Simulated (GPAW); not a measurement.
# GaAs (P6_3mc) in GPAW: a series of runs

Aim: see how the results for GaAs move with the level of theory and the settings. Levels: BLYP+D4, PBEsol+D3, PBE. Tasks: relaxation of cell and atoms, single point.

All numbers are computed with GPAW 26.7.0; they aren't measurements. Logs are shortened: lines on timing, memory, paths and dates and some standing lists are left out, and cuts for length are marked. The log counts tension as positive stress, the text compression.

**1. The crystal as given**

It takes space group P6_3mc (No. 186, hexagonal). Conventional cell: a = 3.994 Å, b = 3.994 Å, c = 6.586 Å, α = 90.00°, β = 90.00°, γ = 120.00°. As (site symmetry 3m) is surrounded by 4 Ga at 2.45 to 2.46 Å. Ga (site symmetry 3m) has 4 As at 2.45 to 2.46 Å as nearest neighbours.

Measurements of this composition are mostly on another form, of space group No. 216.

**2. Relaxation of cell and atoms, BLYP+D4**

The input, run.py:

```python
from ase.calculators.mixing import SumCalculator
from ase.filters import FrechetCellFilter
from ase.io import read, write
from ase.optimize import BFGS
from dftd4.ase import DFTD4
from gpaw import GPAW, PW, setup_paths

setup_paths.insert(0, '.')

atoms = read('POSCAR')

calc = GPAW(mode=PW(600),
            xc='BLYP',
            kpts={'size': (6, 6, 3), 'gamma': True},
            occupations={'name': 'fermi-dirac', 'width': 0.05},
            nbands=18,
            convergence={'density': 1e-05, 'energy': 1e-05},
            eigensolver='davidson',
            maxiter=150,
            txt='gpaw.txt')
atoms.calc = SumCalculator([calc, DFTD4(method='blyp')])
opt = BFGS(FrechetCellFilter(atoms), trajectory='relax.traj', logfile='-')
done = opt.run(fmax=0.02, steps=60)
calc.write('gs.gpw')
write('result.traj', atoms)
print('Converged:', done)
print('Cell:', atoms.cell.cellpar().round(4))
print('Volume:', round(atoms.get_volume(), 4))
print(atoms.get_scaled_positions().round(5))
```

The input, POSCAR:

```
GaAs
1.0
    3.9935904432      0.0000000000      0.0000000000
   -1.9967952216      3.4585507761      0.0000000000
    0.0000000000      0.0000000000      6.5861091900
As Ga
2 2
Direct
    0.6666666667      0.3333333333      0.8740159000
    0.3333333333      0.6666666667      0.3740159000
    0.6666666667      0.3333333333      0.4999841000
    0.3333333333      0.6666666667      0.9999841000
```

Potentials or basis: PAW data sets generated in the run's folder for this functional, pw.

Run with:

```console
$ gpaw-setup -f BLYP As Ga
$ OMP_NUM_THREADS=1 python run.py
```

gpaw.txt:

```text
__  _  _
 | _ |_)|_||  |
 |__||  | ||/\| - 26.7.0

Input parameters:
  mode=PW(ecut=600.0),
  convergence={'density': 1e-05, 'energy': 1e-05},
  eigensolver=Davidson(niter=2),
  kpts=MonkhorstPack(size=(6, 6, 3), gamma=True),
  maxiter=150,
  nbands=18,
  occupations=Occupations(name='fermi-dirac', width=0.05),
  xc=XC(name='BLYP')

Diagonalizing LCAO Hamiltonian
Converting LCAO to pw mode

        Ga
            As

            Ga
        As

Atoms  # Å, Bohr magnetons
|   | symbol |         x |        y |        z |    initial magnetic moments |
|---|--------|-----------|----------|----------|-----------------------------|
| 0 |     As |  1.996795 | 1.152850 | 5.756364 | ( 0.0000,  0.0000,  0.0000) |
| 1 |     As | -0.000000 | 2.305701 | 2.463310 | ( 0.0000,  0.0000,  0.0000) |
| 2 |     Ga |  1.996795 | 1.152850 | 3.292950 | ( 0.0000,  0.0000,  0.0000) |
| 3 |     Ga | -0.000000 | 2.305701 | 6.586004 | ( 0.0000,  0.0000,  0.0000) |

Unit cell  # Å
| periodic |         x |        y |        z |  lengths |     angles |
|----------|-----------|----------|----------|----------|------------|
|      yes |  3.993590 | 0.000000 | 0.000000 | 3.993590 |  90.000000 |
|      yes | -1.996795 | 3.458551 | 0.000000 | 3.993590 |  90.000000 |
|      yes |  0.000000 | 0.000000 | 6.586109 | 6.586109 | 120.000000 |

Number of symmetries: 6
Symmetry operations  # r_c * U_cc + t_c -> r_c
|   | kind |            matrix            |
|---|------|------------------------------|
| 0 |  σ   |  1, 1, 0,  0,-1, 0,  0, 0, 1 |
| 1 |  E   |  1, 0, 0,  0, 1, 0,  0, 0, 1 |
| 2 |  C3  |  0, 1, 0, -1,-1, 0,  0, 0, 1 |
| 3 |  σ   |  0,-1, 0, -1, 0, 0,  0, 0, 1 |
| 4 |  σ   | -1, 0, 0,  1, 1, 0,  0, 0, 1 |
| 5 |  C3  | -1,-1, 0,  1, 0, 0,  0, 0, 1 |
[... 125 lines left out ...]
convergence criteria:
- Maximum integral of absolute [dens]ity change: 1e-05 electrons / valence electron
- Maximum [total energy] change in last 3 cyles: 1e-05 eV / valence electron
- Maximum integral of absolute [eigenst]ate change: 4e-08 eV^2 / valence electron
maximum number of iterations: 150

SCF iterations
|iter     | |      energy | eigst |  dens |
|---------|-|-------------|-------|-------|
|iter:   1| |  -13.925172 | -0.54 |       |
|iter:   2| |  -13.876446 | -2.62 | -0.86 |
|iter:   3| |  -13.642081 | -1.91 | -0.89 |
|iter:   4| |  -13.641616 | -3.83 | -1.56 |
|iter:   5| |  -13.641927 | -4.57 | -1.94 |
|iter:   6| |  -13.641920 | -5.57 | -2.84 |
|iter:   7| |  -13.641922c| -6.85 | -3.54 |
|iter:   8| |  -13.641922c| -7.61c| -3.82 |
|iter:   9| |  -13.641922c| -8.37c| -4.20 |
|iter:  10| |  -13.641922c|-10.00c| -5.19c|

Converged in 10 steps
Energy contributions relative to reference atoms: (reference = -228819.019146)

Energy contributions:
  Kinetic:          64.969596
  Coulomb:         -57.582272
  Zero:              0.064708
  External:          0.000000
  Xc:              -21.093812
  Entropy:          -0.000283
  Spinorbit:         0.000000
  ----------------------------
  Free energy:     -13.642064
  Extrapolated:    -13.641922
[... 31 lines left out ...]
Stress tensor  # eV/Ang^3
|         x |         y |         z |
|-----------|-----------|-----------|
| -0.044674 |  0.000000 |  0.000000 |
|  0.000000 | -0.044674 |  0.000000 |
|  0.000000 |  0.000000 | -0.044367 |

Forces  # eV/Ang
|        x |       y |        z |
|----------|---------|----------|
| -0.00000 | 0.00000 | -0.03137 |  # As   0
|  0.00000 | 0.00000 | -0.03137 |  # As   1
|  0.00000 | 0.00000 |  0.03138 |  # Ga   2
|  0.00000 | 0.00000 |  0.03138 |  # Ga   3

Interpolating wave functions to new cell

        Ga
            As

            Ga
        As
[... 213 lines left out ...]
Stress tensor  # eV/Ang^3
|         x |         y |         z |
|-----------|-----------|-----------|
| -0.043585 | -0.000000 |  0.000000 |
| -0.000000 | -0.043585 | -0.000000 |
|  0.000000 | -0.000000 | -0.043626 |

Forces  # eV/Ang
|        x |       y |        z |
|----------|---------|----------|
| -0.00000 | 0.00000 | -0.01853 |  # As   0
|  0.00000 | 0.00000 | -0.01859 |  # As   1
| -0.00000 | 0.00000 |  0.01856 |  # Ga   2
|  0.00000 | 0.00000 |  0.01858 |  # Ga   3

Diagonalizing LCAO Hamiltonian
Converting LCAO to pw mode

        Ga
            As

            Ga
        As

Atoms  # Å, Bohr magnetons
|   | symbol |         x |        y |        z |    initial magnetic moments |
|---|--------|-----------|----------|----------|-----------------------------|
| 0 |     As |  2.006749 | 1.158597 | 5.784532 | ( 0.0000,  0.0000,  0.0000) |
| 1 |     As | -0.000000 | 2.317194 | 2.472838 | ( 0.0000,  0.0000,  0.0000) |
| 2 |     Ga |  2.006749 | 1.158597 | 3.315987 | ( 0.0000,  0.0000,  0.0000) |
| 3 |     Ga | -0.000000 | 2.317194 | 6.627678 | ( 0.0000,  0.0000,  0.0000) |
[... 139 lines left out ...]
convergence criteria:
- Maximum integral of absolute [dens]ity change: 1e-05 electrons / valence electron
- Maximum [total energy] change in last 3 cyles: 1e-05 eV / valence electron
- Maximum integral of absolute [eigenst]ate change: 4e-08 eV^2 / valence electron
maximum number of iterations: 150

SCF iterations
|iter     | |      energy | eigst |  dens |
|---------|-|-------------|-------|-------|
|iter:   1| |  -13.975903 | -0.55 |       |
|iter:   2| |  -13.927784 | -2.62 | -0.86 |
|iter:   3| |  -13.699784 | -1.92 | -0.89 |
|iter:   4| |  -13.699321 | -3.85 | -1.56 |
|iter:   5| |  -13.699586 | -4.55 | -1.94 |
|iter:   6| |  -13.699582 | -5.53 | -2.85 |
|iter:   7| |  -13.699575c| -6.58 | -3.34 |
|iter:   8| |  -13.699577c| -7.52c| -3.72 |
|iter:   9| |  -13.699578c| -8.37c| -4.20 |
|iter:  10| |  -13.699578c| -9.99c| -5.20c|

Converged in 10 steps
Energy contributions relative to reference atoms: (reference = -228819.019146)
[... 512 lines left out ...]
Forces  # eV/Ang
|        x |        y |        z |
|----------|----------|----------|
|  0.00000 | -0.00000 |  0.01637 |  # As   0
| -0.00000 |  0.00000 |  0.01593 |  # As   1
| -0.00000 |  0.00000 | -0.01634 |  # Ga   2
|  0.00000 | -0.00000 | -0.01610 |  # Ga   3

# Writing to gs.gpw (mode='')
```

stdout:

```text
Step          Energy          fmax
BFGS:    0      -16.800665        0.182614
BFGS:    1      -16.801970        0.168654
BFGS:    2      -16.806486        0.055749
BFGS:    3      -16.806612        0.038144
BFGS:    4      -16.806732        0.009006
Converged: True
Cell: [  4.0154   4.0154   6.6319  90.      90.     120.    ]
Volume: 92.6045
[[6.6667e-01 3.3333e-01 8.7358e-01]
 [3.3333e-01 6.6667e-01 3.7358e-01]
 [6.6667e-01 3.3333e-01 5.0042e-01]
 [3.3333e-01 6.6667e-01 4.2000e-04]]
```

Wall time 1.8 min (1 thread of Arm Neoverse V1, shared host); peak memory 0.25 GiB.

What came out:

```yaml
Free_energy: -16.8071 eV
Relaxed_volume: 23.15 Å³/atom
Relaxed_cell: a = 4.015 Å, b = 4.015 Å, c = 6.632 Å, α = 90.00°, β = 90.00°, γ = 120.00°
Space_group_after_relaxing_to_0.05_Å: P6_3mc (No. 186)
Energy_gained_by_relaxing: 1.5 meV/atom
Ionic_steps: 5
Pressure_after_relaxing: 0.0 GPa
Largest_force_after_relaxing: 0.004 eV/Å
Band_gap_on_the_k_mesh: 0.23 eV, direct
Dispersion_energy_per_atom: -0.775 eV
```

Forces on the atoms (eV/Å):
```
As   0.000  0.000  0.004
As   0.000  0.000  0.003
Ga   0.000  0.000 -0.004
Ga   0.000  0.000 -0.003
```

Stress tensor (GPa, compression positive):
```
-0.06  0.00  0.00
 0.00 -0.06  0.00
 0.00  0.00  0.05
```

The path:
| step | energy change (eV) | largest force (eV/Å) | pressure (GPa) | volume (Å³) |
| --- | --- | --- | --- | --- |
| 1 | 0.0000 | 0.0442 | 1.22 | 90.97 |
| 2 | -0.0013 | 0.0314 | 1.09 | 91.14 |
| 3 | -0.0058 | 0.0402 | 0.12 | 92.40 |
| 4 | -0.0059 | 0.0313 | 0.05 | 92.50 |
| 5 | -0.0061 | 0.0037 | -0.02 | 92.60 |

Final structure:
```
As Ga
1.0
     4.01543    0.00000    0.00000
    -2.00771    3.47746    0.00000
     0.00000    0.00000    6.63189
As Ga
2 2
Direct
  0.66667 0.33333 0.87358
  0.33333 0.66667 0.37358
  0.66667 0.33333 0.50042
  0.33333 0.66667 0.00042
```

Levels at points of the mesh, in eV from the valence-band top:
| k point | band 6 | band 7 | band 8 | band 9 | band 10 | band 11 |
| --- | --- | --- | --- | --- | --- | --- |
| (0.00, 0.00, 0.00) | -0.21 | 0.00 | 0.00 | 0.23 | 0.72 | 3.55 |
| (0.50, 0.00, 0.00) | -2.60 | -2.31 | -1.17 | 1.46 | 2.25 | 3.90 |
| (0.50, 0.50, 0.00) | -2.60 | -2.31 | -1.17 | 1.46 | 2.25 | 3.90 |

Caveat: the real-space grid changes only in steps as the cell moves.

**3. Relaxation of cell and atoms, PBEsol+D3, target pressure 10 GPa, at which the enthalpy is minimised**

The input, run.py:

```python
from ase.calculators.mixing import SumCalculator
from ase.filters import FrechetCellFilter
from ase.io import read, write
from ase.optimize import BFGS
from ase.units import GPa
from dftd3.ase import DFTD3
from gpaw import GPAW, PW, setup_paths

setup_paths.insert(0, '.')

atoms = read('GaAs.cif')

calc = GPAW(mode=PW(600),
            xc='PBEsol',
            kpts={'size': (6, 6, 3), 'gamma': True},
            occupations={'name': 'fermi-dirac', 'width': 0.05},
            nbands=18,
            convergence={'density': 1e-05, 'energy': 1e-05},
            maxiter=150,
            txt='gpaw.txt')
atoms.calc = SumCalculator([calc, DFTD3(method='pbesol', damping='d3zero')])
opt = BFGS(FrechetCellFilter(atoms, scalar_pressure=10 * GPa), trajectory='relax.traj', logfile='-')
done = opt.run(fmax=0.02, steps=60)
calc.write('gs.gpw')
write('result.traj', atoms)
print('Converged:', done)
print('Cell:', atoms.cell.cellpar().round(4))
print('Volume:', round(atoms.get_volume(), 4))
print(atoms.get_scaled_positions().round(5))
```

The input, GaAs.cif:

```cif
data_GaAs
_cell_length_a 3.99359044
_cell_length_b 3.99359044
_cell_length_c 6.58610919
_cell_angle_alpha 90.00000000
_cell_angle_beta 90.00000000
_cell_angle_gamma 120.00000000
_space_group_name_H-M_alt 'P6_3mc'
_space_group_name_Hall 'P 6c -2c'
_space_group_IT_number 186
loop_
_space_group_symop_operation_xyz
'x,y,z'
'x-y,x,z+1/2'
'-y,x-y,z'
'-x,-y,z+1/2'
'-x+y,-x,z'
'y,-x+y,z+1/2'
'y,x,z+1/2'
'x,x-y,z'
'x-y,-y,z+1/2'
'-y,-x,z'
'-x,-x+y,z+1/2'
'-x+y,y,z'
loop_
_atom_site_label
_atom_site_type_symbol
_atom_site_symmetry_multiplicity
_atom_site_Wyckoff_symbol
_atom_site_fract_x
_atom_site_fract_y
_atom_site_fract_z
_atom_site_occupancy
As1 As 2 b 0.6666666667 0.3333333333 0.8740159000 1
Ga1 Ga 2 b 0.6666666667 0.3333333333 0.4999841000 1
```

Potentials or basis: PAW data sets generated in the run's folder for this functional, pw.

Run with:

```console
$ gpaw-setup -f PBEsol As Ga
$ OMP_NUM_THREADS=1 python run.py
```

Wall time 2 min (1 thread of Arm Neoverse V1, shared host); peak memory 0.23 GiB.

It converged, with:

```yaml
Free_energy: -18.4963 eV
Relaxed_volume: 20.34 Å³/atom
Relaxed_cell: a = 3.841 Å, b = 3.841 Å, c = 6.367 Å, α = 90.00°, β = 90.00°, γ = 120.00°
Space_group_after_relaxing_to_0.05_Å: P6_3mc (No. 186)
Energy_change_on_relaxing_the_enthalpy_is_what_falls: +64.2 meV/atom
Ionic_steps: 9
Pressure_after_relaxing: 10.0 GPa
Band_gap_on_the_k_mesh: 1.00 eV, direct
Dispersion_energy_per_atom: -0.199 eV
```

Forces on the atoms (eV/Å):
```
As   0.000  0.000 -0.002
As   0.000  0.000 -0.002
Ga   0.000  0.000  0.002
Ga   0.000  0.000  0.002
```

The path:
| step | energy change (eV) | largest force (eV/Å) | pressure (GPa) | volume (Å³) |
| --- | --- | --- | --- | --- |
| 1 | 0.0000 | 0.0283 | -0.44 | 90.97 |
| 2 | 0.0013 | 0.0275 | 0.76 | 89.54 |
| 3 | 0.3224 | 0.0073 | 11.51 | 80.40 |
| 4 | 0.2482 | 0.0125 | 9.85 | 81.51 |
| 5 | 0.2542 | 0.0122 | 9.99 | 81.41 |
| 6 | 0.2583 | 0.0116 | 10.09 | 81.34 |
| 7 | 0.2623 | 0.0096 | 10.17 | 81.28 |
| 8 | 0.2609 | 0.0059 | 10.14 | 81.30 |
| 9 | 0.2570 | 0.0025 | 10.04 | 81.36 |

Final structure:
```
As Ga
1.0
     3.84108    0.00000    0.00000
    -1.92054    3.32647    0.00000
     0.00000    0.00000    6.36737
As Ga
2 2
Direct
  0.66667 0.33333 0.87302
  0.33333 0.66667 0.37302
  0.66667 0.33333 0.50099
  0.33333 0.66667 0.00098
```

Levels at points of the mesh, in eV from the valence-band top:
```
           k point  band 4  band 5  band 6  band 7  band 8  band 9  band 10  band 11  band 12  band 13
(0.00, 0.00, 0.00)   -1.45   -1.45   -0.31    0.00    0.00    1.00     1.29     3.45     3.45     3.85
(0.50, 0.50, 0.00)   -6.31   -4.81   -3.16   -2.97   -1.43    1.12     2.56     3.64     4.48     5.67
```

Caveat: the real-space grid changes only in steps as the cell moves; an odd mesh through Γ misses points on the zone boundary, where band edges often lie.

(Continued in part 2 of 2.)
